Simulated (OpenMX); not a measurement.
# ZrB2 (P6/mmm) in OpenMX: reference runs

How does ZrB2 come out in PBE? The cell is run as given and disturbed.

Everything below comes from runs of OpenMX 3.8.5. Logs are shortened: lines on timing, memory, paths and dates and some standing lists are left out, and cuts for length are marked.

### 1 The crystal as given

Symmetry: P6/mmm, No. 191, hexagonal system. The conventional cell has a = 3.170 Å, b = 3.170 Å, c = 3.533 Å, α = 90.00°, β = 90.00°, γ = 120.00°. Zr (site symmetry 6/mmm) is surrounded by 12 B at 2.54 Å. B (site symmetry -6m2) has 3 B at 1.83 Å as nearest neighbours.

### 2 Single point, PBE

Contents of ZrB2.dat:

```
System.CurrrentDirectory             ./
System.Name                          ZrB2
DATA.PATH                            ./DFT_DATA13
level.of.stdout                      1
level.of.fileout                     0
Species.Number                       2
<Definition.of.Atomic.Species
  Zr  Zr7.0-s3p2d2           Zr_PBE13
  B   B7.0-s2p2d1            B_PBE13
Definition.of.Atomic.Species>

Atoms.Number                         3
Atoms.SpeciesAndCoordinates.Unit     FRAC
<Atoms.SpeciesAndCoordinates
    1  Zr    0.0000000000    0.0000000000    0.0000000000   6.000  6.000
    2  B     0.6666666667    0.3333333333    0.5000000000   1.500  1.500
    3  B     0.3333333333    0.6666666667    0.5000000000   1.500  1.500
Atoms.SpeciesAndCoordinates>

Atoms.UnitVectors.Unit               Ang
<Atoms.UnitVectors
     3.1700000000    0.0000000000    0.0000000000
    -1.5850000000    2.7453005300    0.0000000000
     0.0000000000    0.0000000000    3.5330000000
Atoms.UnitVectors>

scf.XcType                           GGA-PBE
scf.SpinPolarization                 off
scf.ElectronicTemperature            580.226
scf.energycutoff                     400.0
scf.maxIter                          100
scf.EigenvalueSolver                 band
scf.Kgrid                            11 11 9
scf.Mixing.Type                      rmm-diisk
scf.Init.Mixing.Weight               0.05
scf.Min.Mixing.Weight                0.001
scf.Max.Mixing.Weight                0.3
scf.Mixing.History                   25
scf.Mixing.StartPulay                8
scf.criterion                        1.0e-8
scf.stress.tensor                    on
MD.Type                              nomd
```

Potentials or basis: OpenMX 2013 PBE set, Zr7.0-s3p2d2, B7.0-s2p2d1, grid cutoff 400 Ry.

Run with:

```bash
$ openmx ZrB2.dat -nt 1 > ZrB2.std
```

ZrB2.out:

```text
Required cutoff energy (Ryd) for 3D-grids = 400.0000
      Used cutoff energy (Ryd) for 3D-grids = 375.5106, 375.5106, 390.5830
  Num. of grids of a-, b-, and c-axes = 32, 32, 42

  Num.Grid1.    32
  Num.Grid2.    32
  Num.Grid3.    42

  Cell_Volume =    207.486240130957 (Bohr^3)
  GridVol     =      0.004824363842 (Bohr^3)
  Cell vectors (bohr) of the grid cell (gtv)
    gtv_a =  0.187200980744,  0.000000000000,  0.000000000000
    gtv_b = -0.093600490372,  0.162120804938,  0.000000000000
    gtv_c =  0.000000000000,  0.000000000000,  0.158961950420
    |gtv_a| =  0.187200980744
    |gtv_b| =  0.187200980744
    |gtv_c| =  0.158961950420

***********************************************************

***********************************************************
                  SCF history at MD= 1
***********************************************************

   SCF=   1  NormRD=  1.000000000000  Uele= -15.805078081345
   SCF=   2  NormRD=  1.148637296540  Uele= -15.843225209205
   SCF=   3  NormRD=  1.097228607555  Uele= -15.855157943580
   SCF=   4  NormRD=  0.538826770219  Uele= -15.989367688874
   SCF=   5  NormRD=  0.249459006902  Uele= -16.056059740650
   SCF=   6  NormRD=  0.153273780835  Uele= -16.067478718492
   SCF=   7  NormRD=  0.103891163422  Uele= -16.065201964937
   SCF=   8  NormRD=  0.071824518558  Uele= -16.061066544130
   SCF=   9  NormRD=  0.008941568692  Uele= -16.047792902644
   SCF=  10  NormRD=  0.002289188167  Uele= -16.050972681671
   SCF=  11  NormRD=  0.000070123198  Uele= -16.050482562681
   SCF=  12  NormRD=  0.000008133616  Uele= -16.050480115778
   SCF=  13  NormRD=  0.000000617097  Uele= -16.050477751594
   SCF=  14  NormRD=  0.000000087671  Uele= -16.050477555641
   SCF=  15  NormRD=  0.000000003117  Uele= -16.050477546980

***********************************************************
        Total energy (Hartree) at MD = 1
***********************************************************

  Uele.        -16.050477546980

  Ukin.         18.710256935055
  UH0.        -994.322938407467
  UH1.           0.020743889184
  Una.         -31.943429794708
  Unl.           8.571017648664
  Uxc0.         -5.087903384947
  Uxc1.         -5.087903384947
  Ucore.       954.791829515499
  Uhub.          0.000000000000
  Ucs.           0.000000000000
  Uzs.           0.000000000000
  Uzo.           0.000000000000
  Uef.           0.000000000000
  UvdW           0.000000000000
  Utot.        -54.348326983667

  Note:
[... 19 lines left out ...]
  (see also PRB 72, 045121(2005) for the energy contributions)

  Chemical potential (Hartree)      -0.260724514212

***********************************************************
           Eigenvalues (Hartree) of SCF KS-eq.
***********************************************************

   Chemical Potential (Hatree) =  -0.26072451421232
   Number of States            =  18.00000000000001
   Eigenvalues
              Up-spin           Down-spin

   kloop=0
   k1=  -0.45454 k2=  -0.45455 k3=  -0.44444

    1   -2.03907990550730  -2.03907990550730
    2   -1.25640068704545  -1.25640068704545
    3   -1.24966503707327  -1.24966503707327
    4   -1.23268047930638  -1.23268047930638
    5   -0.62047731252189  -0.62047731252189
    6   -0.52530360032734  -0.52530360032734
[... 8 lines left out ...]
   15    0.03286557354390   0.03286557354390
   16    0.12548433599397   0.12548433599397
   [... 29 higher levels ...]

   kloop=1
   k1=  -0.45454 k2=  -0.45455 k3=  -0.33333

    1   -2.03920009318557  -2.03920009318557
    2   -1.25688915103151  -1.25688915103151
    3   -1.24741277921661  -1.24741277921661
    4   -1.23312760624230  -1.23312760624230
    5   -0.61106359116114  -0.61106359116114
    6   -0.54168041980986  -0.54168041980986
[... 8 lines left out ...]
   15    0.04249261233510   0.04249261233510
   16    0.16028838330047   0.16028838330047
   [... 29 higher levels ...]

   [... 542 further k-points ...]

   kloop=544
   k1=   0.00000 k2=  -0.00000 k3=   0.00000

    1   -2.04408864448960  -2.04408864448960
    2   -1.24623646962955  -1.24623646962955
    3   -1.22443028593217  -1.22443028593217
    4   -1.22437290142766  -1.22437290142766
    5   -0.72808012202022  -0.72808012202022
    6   -0.35744028957242  -0.35744028957242
[... 8 lines left out ...]
   15   -0.06052958048183  -0.06052958048183
   16   -0.01934279236281  -0.01934279236281
   [... 29 higher levels ...]

***********************************************************
                   Mulliken populations
***********************************************************

  Total spin moment (muB)   0.000000000

                    Up spin      Down spin     Sum           Diff
      1   Zr      5.987900430  5.987900430  11.975800861   0.000000000
      2    B      1.506049785  1.506049785   3.012099570   0.000000000
      3    B      1.506049785  1.506049785   3.012099570   0.000000000

 Sum of MulP: up   =     9.00000 down          =     9.00000
              total=    18.00000 ideal(neutral)=    18.00000

  Decomposed Mulliken populations

    1   Zr          Up spin      Down spin     Sum           Diff
            multiple
  s           0    1.004645646  1.004645646   2.009291291   0.000000000
   sum over m      1.004645646  1.004645646   2.009291291   0.000000000
  s           1    0.238369575  0.238369575   0.476739150   0.000000000
   sum over m      0.238369575  0.238369575   0.476739150   0.000000000
  s           2    0.010571902  0.010571902   0.021143805   0.000000000
   sum over m      0.010571902  0.010571902   0.021143805   0.000000000
   sum over m+mul  1.253587123  1.253587123   2.507174245   0.000000000
  px          0    1.003885841  1.003885841   2.007771682   0.000000000
  py          0    1.003878317  1.003878317   2.007756635   0.000000000
  pz          0    1.005778667  1.005778667   2.011557334   0.000000000
   sum over m      3.013542825  3.013542825   6.027085651   0.000000000
  px          1    0.104482630  0.104482630   0.208965260   0.000000000
  py          1    0.104592852  0.104592852   0.209185704   0.000000000
  pz          1    0.145299763  0.145299763   0.290599527   0.000000000
   sum over m      0.354375246  0.354375246   0.708750491   0.000000000
   sum over m+mul  3.367918071  3.367918071   6.735836142   0.000000000
  d3z^2-r^2   0    0.253766196  0.253766196   0.507532392   0.000000000
  dx^2-y^2    0    0.290265977  0.290265977   0.580531953   0.000000000
  dxy         0    0.290705712  0.290705712   0.581411424   0.000000000
  dxz         0    0.273066133  0.273066133   0.546132266   0.000000000
  dyz         0    0.273019480  0.273019480   0.546038961   0.000000000
   sum over m      1.380823498  1.380823498   2.761646997   0.000000000
  d3z^2-r^2   1   -0.006577253 -0.006577253  -0.013154506   0.000000000
  dx^2-y^2    1   -0.001821810 -0.001821810  -0.003643619   0.000000000
  dxy         1   -0.001770630 -0.001770630  -0.003541260   0.000000000
  dxz         1   -0.002122254 -0.002122254  -0.004244507   0.000000000
  dyz         1   -0.002136315 -0.002136315  -0.004272631   0.000000000
   sum over m     -0.014428262 -0.014428262  -0.028856523   0.000000000
   sum over m+mul  1.366395237  1.366395237   2.732790474   0.000000000

    2    B          Up spin      Down spin     Sum           Diff
            multiple
  s           0    0.383964405  0.383964405   0.767928811   0.000000000
   sum over m      0.383964405  0.383964405   0.767928811   0.000000000
  s           1   -0.000100709 -0.000100709  -0.000201418   0.000000000
   sum over m     -0.000100709 -0.000100709  -0.000201418   0.000000000
   sum over m+mul  0.383863697  0.383863697   0.767727393   0.000000000
  px          0    0.368392182  0.368392182   0.736784365   0.000000000
  py          0    0.368240780  0.368240780   0.736481560   0.000000000
  pz          0    0.364083445  0.364083445   0.728166891   0.000000000
   sum over m      1.100716408  1.100716408   2.201432816   0.000000000
  px          1   -0.010009331 -0.010009331  -0.020018663   0.000000000
  py          1   -0.010029141 -0.010029141  -0.020058281   0.000000000
  pz          1   -0.019608525 -0.019608525  -0.039217050   0.000000000
   sum over m     -0.039646997 -0.039646997  -0.079293994   0.000000000
   sum over m+mul  1.061069411  1.061069411   2.122138822   0.000000000
  d3z^2-r^2   0    0.011493647  0.011493647   0.022987294   0.000000000
  dx^2-y^2    0    0.014767499  0.014767499   0.029534998   0.000000000
  dxy         0    0.014766578  0.014766578   0.029533157   0.000000000
  dxz         0    0.010047313  0.010047313   0.020094627   0.000000000
  dyz         0    0.010041640  0.010041640   0.020083280   0.000000000
   sum over m      0.061116677  0.061116677   0.122233355   0.000000000
   sum over m+mul  0.061116677  0.061116677   0.122233355   0.000000000

    3    B          Up spin      Down spin     Sum           Diff
            multiple
  s           0    0.383964405  0.383964405   0.767928811   0.000000000
   sum over m      0.383964405  0.383964405   0.767928811   0.000000000
  s           1   -0.000100709 -0.000100709  -0.000201418   0.000000000
   sum over m     -0.000100709 -0.000100709  -0.000201418   0.000000000
   sum over m+mul  0.383863697  0.383863697   0.767727393   0.000000000
  px          0    0.368392182  0.368392182   0.736784365   0.000000000
  py          0    0.368240780  0.368240780   0.736481560   0.000000000
  pz          0    0.364083445  0.364083445   0.728166891   0.000000000
   sum over m      1.100716408  1.100716408   2.201432816   0.000000000
  px          1   -0.010009331 -0.010009331  -0.020018663   0.000000000
  py          1   -0.010029141 -0.010029141  -0.020058281   0.000000000
  pz          1   -0.019608525 -0.019608525  -0.039217050   0.000000000
   sum over m     -0.039646997 -0.039646997  -0.079293994   0.000000000
   sum over m+mul  1.061069411  1.061069411   2.122138822   0.000000000
  d3z^2-r^2   0    0.011493647  0.011493647   0.022987294   0.000000000
  dx^2-y^2    0    0.014767499  0.014767499   0.029534998   0.000000000
  dxy         0    0.014766578  0.014766578   0.029533157   0.000000000
  dxz         0    0.010047313  0.010047313   0.020094627   0.000000000
  dyz         0    0.010041640  0.010041640   0.020083280   0.000000000
   sum over m      0.061116677  0.061116677   0.122233355   0.000000000
   sum over m+mul  0.061116677  0.061116677   0.122233355   0.000000000

***********************************************************
       xyz-coordinates (Ang) and forces (Hartree/Bohr)
***********************************************************

<coordinates.forces
  3
    1    Zr     0.00000   0.00000   0.00000   0.000000000036  0.000000000000  0.000000000000
    2     B     1.58500   0.91510   1.76650   0.000022723073  0.000135404902 -0.000000001414
    3     B    -0.00000   1.83020   1.76650  -0.000022723108 -0.000135404902  0.000000001414
coordinates.forces>

***********************************************************
       Fractional coordinates of the final structure
***********************************************************

     1     Zr     0.00000000000000   0.00000000000000   0.00000000000000
     2      B     0.66666666670000   0.33333333330000   0.50000000000000
     3      B     0.33333333330000   0.66666666670000   0.50000000000000
```

Run time: 3.2 min. Hardware: 1 thread of Arm Neoverse V1, shared host; peak memory 0.82 GiB.

Results:

- Free energy: -1478.8948 eV
- Pressure: 2.0 GPa
- Largest force: 0.007 eV/Å
- Band gap on the k mesh: none (metal or under the smearing width)
- Mulliken charges: Zr +0.02; B -0.01 e

Forces on the atoms (eV/Å):
```
Zr   0.000  0.000  0.000
B    0.001  0.007  0.000
B   -0.001 -0.007  0.000
```

Caveat: Mulliken charges move with the basis; the basis of atomic orbitals isn't converged, which shifts pressures, moduli and gaps.

### 3 Single point, PBE (atoms moved at random, drawn with an rms of 0.05 Å)

Edit ZrB2.dat of step 2 so:

```diff
@@ -14,5 +14,5 @@
 <Atoms.SpeciesAndCoordinates
-    1  Zr    0.0000000000    0.0000000000    0.0000000000   6.000  6.000
-    2  B     0.6666666667    0.3333333333    0.5000000000   1.500  1.500
-    3  B     0.3333333333    0.6666666667    0.5000000000   1.500  1.500
+    1  Zr    0.0005520000    0.0210970000   -0.0087420000   6.000  6.000
+    2  B     0.6546680000    0.3300410000    0.4957830000   1.500  1.500
+    3  B     0.3421360000    0.6650570000    0.5141110000   1.500  1.500
 Atoms.SpeciesAndCoordinates>
```

Potentials or basis: OpenMX 2013 PBE set, Zr7.0-s3p2d2, B7.0-s2p2d1, grid cutoff 400 Ry.

Run with:

```bash
$ openmx ZrB2.dat -nt 1 > ZrB2.std
```

ZrB2.out:

```text
Required cutoff energy (Ryd) for 3D-grids = 400.0000
      Used cutoff energy (Ryd) for 3D-grids = 375.5106, 375.5106, 390.5830
  Num. of grids of a-, b-, and c-axes = 32, 32, 42

  Num.Grid1.    32
  Num.Grid2.    32
  Num.Grid3.    42

  Cell_Volume =    207.486240130957 (Bohr^3)
  GridVol     =      0.004824363842 (Bohr^3)
  Cell vectors (bohr) of the grid cell (gtv)
    gtv_a =  0.187200980744,  0.000000000000,  0.000000000000
    gtv_b = -0.093600490372,  0.162120804938,  0.000000000000
    gtv_c =  0.000000000000,  0.000000000000,  0.158961950420
    |gtv_a| =  0.187200980744
    |gtv_b| =  0.187200980744
    |gtv_c| =  0.158961950420

***********************************************************

***********************************************************
                  SCF history at MD= 1
[... 227 lines left out ...]
  py          1   -0.010014745 -0.010014745  -0.020029489   0.000000000
  pz          1   -0.019432212 -0.019432212  -0.038864424   0.000000000
   sum over m     -0.039060774 -0.039060774  -0.078121547   0.000000000
   sum over m+mul  1.058741728  1.058741728   2.117483457   0.000000000
  d3z^2-r^2   0    0.011540360  0.011540360   0.023080721   0.000000000
  dx^2-y^2    0    0.014883599  0.014883599   0.029767197   0.000000000
  dxy         0    0.014760072  0.014760072   0.029520145   0.000000000
  dxz         0    0.010677685  0.010677685   0.021355371   0.000000000
  dyz         0    0.009667827  0.009667827   0.019335655   0.000000000
   sum over m      0.061529544  0.061529544   0.123059088   0.000000000
   sum over m+mul  0.061529544  0.061529544   0.123059088   0.000000000

***********************************************************
       xyz-coordinates (Ang) and forces (Hartree/Bohr)
***********************************************************

<coordinates.forces
  3
    1    Zr    -0.03169   0.05792   3.50211   0.007517100975 -0.016767830792  0.014476886366
    2     B     1.55218   0.90606   1.75160   0.010639523165  0.008063890052  0.000400625433
    3     B     0.03046   1.82578   1.81635  -0.018146825028  0.008729904678 -0.014856720334
coordinates.forces>

***********************************************************
       Fractional coordinates of the final structure
***********************************************************

     1     Zr     0.00055200000000   0.02109700000000   0.99125800000000
     2      B     0.65466800000000   0.33004100000000   0.49578300000000
     3      B     0.34213600000000   0.66505700000000   0.51411100000000
```

ZrB2.std:

```text
*******************************************************
 Welcome to OpenMX   Ver. 3.8.5
 Copyright (C), 2002-2014, T. Ozaki
 OpenMX comes with ABSOLUTELY NO WARRANTY.
 This is free software, and you are welcome to
 redistribute it under the constitution of the GNU-GPL.
*******************************************************
[... 224 lines left out ...]
  Uzs   =       0.000000000000
  Uzo   =       0.000000000000
  Uef   =       0.000000000000
  UvdW  =       0.000000000000
  Utot  =     -54.345065841592

*******************************************************
             MD or geometry opt. at MD = 1
*******************************************************

outputting data on grids to files...

The calculation was normally finished.
```

It took 3.5 min on 1 thread of Arm Neoverse V1, shared host; peak memory 0.82 GiB.

What came out:

- Free energy: -1478.8062 eV
- Pressure: 3.0 GPa
- Largest force: 1.287 eV/Å
- Band gap on the k mesh: none (metal or under the smearing width)
- Mulliken charges: Zr +0.02; B -0.01 e

Forces on the atoms (eV/Å):
```
Zr   0.387 -0.862  0.744
B    0.547  0.415  0.021
B   -0.933  0.449 -0.764
```

Caveat: Mulliken charges move with the basis; the basis of atomic orbitals isn't converged, which shifts pressures, moduli and gaps.
